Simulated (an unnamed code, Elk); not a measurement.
**Core levels of Zr**

```
CELL_PARAMETERS angstrom
0.00000 2.25500 2.25500
2.25500 0.00000 2.25500
2.25500 2.25500 0.00000
ATOMIC_POSITIONS crystal
Zr 0.00000 0.00000 0.00000
```

The cell is COD entry 1534901, as deposited and not checked against the literature; nothing was relaxed.

Computed with DFT, PBE, all-electron APW+lo, Dirac cores, scalar-relativistic bands in Elk 11.2.3 with local patches.

Sampling and basis: a Γ-centred 11×11×11 k mesh, Fermi–Dirac smearing of 0.0544 eV, R·Kmax = 8 on the mean sphere radius, lmax = 10, no spin polarisation; the unnamed code's LAPW agrees with Elk's plain run of this crystal in finding no gap (where the two part, Elk's levels and gaps are left out).

Levels are Kohn–Sham eigenvalues in eV below the Fermi level. Cores are solved by the Dirac equation on point nuclei, without Breit or QED terms; the bands are scalar-relativistic. These are initial-state values: measured binding energies are usually larger (except deep s levels of the heaviest atoms), while splittings and shifts carry over better.

Zr (sphere radius 2.60 bohr, 37.98 e inside): 1s 17811.4, 2s 2462.3, 2p1/2 2253.5, 2p3/2 2167.6, 3s 398.52, 3p1/2 320.77, 3p3/2 307.10, 3d3/2 170.06, 3d5/2 167.57

(1) What are the spin–orbit splittings of the core shells of Zr?

Shifts from these values (positive: deeper below the Fermi level) under changes of the run:

```
               change  Zr 1s (eV)  Zr 3d5/2 (eV)
volume scaled by 0.95       -0.17          -0.17
      functional AM05      -24.18              ?
    functional PBEsol           ?          -0.04
volume scaled by 1.05       +0.17          +0.17
```

(2) What belongs in the row "functional PBEsol", column "Zr 1s (eV)"?

(3) Fill in "Zr 3d5/2 (eV)" for the row "functional AM05".

## Answers

(1) 2p 85.9 eV, 3p 13.7 eV, 3d 2.5 eV.

(2) -11.77.

(3) +0.05.

Wall-clock times: unnamed code, 7.2 s, on one thread of Intel Xeon Platinum 8488C (Sapphire Rapids), where recorded. The times give a sense of scale. The unnamed code was a development build.
